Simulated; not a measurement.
TiS2:

```
Ti S
1.0
     3.16742    0.00000    0.00000
    -1.58371    2.74307    0.00000
     0.00000    0.00000    5.28677
Ti S
1 2
Direct
  0.00000 0.00000 0.00000
  0.66667 0.33333 0.75000
  0.33333 0.66667 0.25000
```

The cell isn't the ideal one: volume scaled by 0.8.

```yaml
Program: an electronic-structure code
Task: relaxation of cell and atoms
Functional: PBEsol
Dispersion: D3(BJ)
Potentials_or_basis: all-electron LAPW, relativistic spinors
Basis_error_allowed: 0.001 eV/atom
k_mesh: 7 × 7 × 4
Occupations: fermi-dirac, width 0.05 eV
Spin: non-collinear spin, program default start, spin-orbit coupling
```

At the start: volume 15.31 Å³/atom.

Question: How do energy, volume and symmetry change on relaxing?

Answer: Over 7 steps the energy falls by 185.4 meV/atom and the volume is 16.73 Å³/atom (+9.3 %); space group P-3m1 (No. 164, to 0.05 Å); moment 0.00 μB per cell.

Step by step:
| step | energy change (eV) | largest force (eV/Å) | volume (Å³) |
| --- | --- | --- | --- |
| 1 | 0.0000 | 2.9822 | 45.93 |
| 2 | -0.4756 | 0.0978 | 46.05 |
| 3 | -0.5498 | 0.0975 | 49.00 |
| 4 | -0.5558 | 0.0023 | 49.91 |
| 5 | -0.5561 | 0.0072 | 50.16 |
| 6 | -0.5561 | 0.0013 | 50.19 |
| 7 | -0.5561 | 0.0012 | 50.19 |

Final structure:
```cif
data_structure
_symmetry_space_group_name_H-M 'P 1'
_symmetry_Int_Tables_number 1
_cell_length_a 3.2910
_cell_length_b 3.2910
_cell_length_c 5.3510
_cell_angle_alpha 90.000
_cell_angle_beta 90.000
_cell_angle_gamma 120.000
_cell_volume 50.19
loop_
_atom_site_label
_atom_site_type_symbol
_atom_site_fract_x
_atom_site_fract_y
_atom_site_fract_z
_atom_site_occupancy
Ti1 Ti 0.00000 0.00000 0.00000 1
S1 S 0.66667 0.33333 0.73098 1
S2 S 0.33333 0.66667 0.26902 1
```

The PBEsol+D3(BJ) cell relaxation with spin-orbit coupling behind this (3 atoms in its input) took 2.9 min on 2 threads of Intel Xeon Platinum 8375C (Ice Lake), with a peak memory of 0.6 GiB. The command was `dft run input.yaml --threads 2 --pin off --max-ram 6144MiB --backend cpu --events-out ev --progress --plain --runs-dir out`. The host was shared, so the time is rough. The program was a development build.
